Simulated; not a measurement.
## MgRh: frozen-core PAW against all-electron methods

```xyz
2
Lattice="3.1227 0.0000 0.0000 0.0000 3.1227 0.0000 0.0000 0.0000 3.0527" Properties=species:S:1:pos:R:3 pbc="T T T"
Mg    0.0000    0.0000    0.0000
Rh    1.5614    1.5614    1.5264
```

Atoms are numbered in the order listed.

The cell is COD entry 1539836, as deposited and not checked against the literature; nothing was relaxed. The listed cell was then made from it by scaling, straining or moving an atom.

Spin polarisation is left out, and whether a magnetic state lies lower isn't shown here.

All numbers are computed: DFT, PBE, PAW with the program's default frozen-core files, scalar-relativistic; DFT, PBE, all-electron LAPW, scalar-relativistic.

For PAW: a Γ-centred 13×13×13 k mesh, Fermi–Dirac smearing of 0.05 eV, cutoff 420 eV, no spin polarisation. LAPW targets a basis error of 0.25 meV/atom. The runs share mesh, smearing and spin set-up. Plane-wave (PAW) pressures include the program's estimate of the Pulay term.

Stress and pressure are positive in compression.

The change that made this cell: z strained by -1.5 % at fixed volume.

PAW results:

```json
{"quantity": "pressure (GPa)", "PAW": "2.76"}
{"quantity": "stress xx (GPa)", "PAW": "2.03"}
{"quantity": "stress zz (GPa)", "PAW": "4.22"}
```

What does all-electron LAPW give for the same quantities?


```csv
quantity,LAPW
pressure (GPa),2.73
stress xx (GPa),2.00
stress zz (GPa),4.18
```

Of two timed runs behind this (inputs of 2 atoms), the shorter took 3 s of wall time and the longer 20 s, on one thread of Intel Xeon 6975P-C (Granite Rapids). Launch command: `dft run input.yaml --threads 1 --pin off --max-ram 2048MiB --backend cpu --events-out ev --progress --plain --runs-dir out`. The hosts were shared, and the program was a development build.
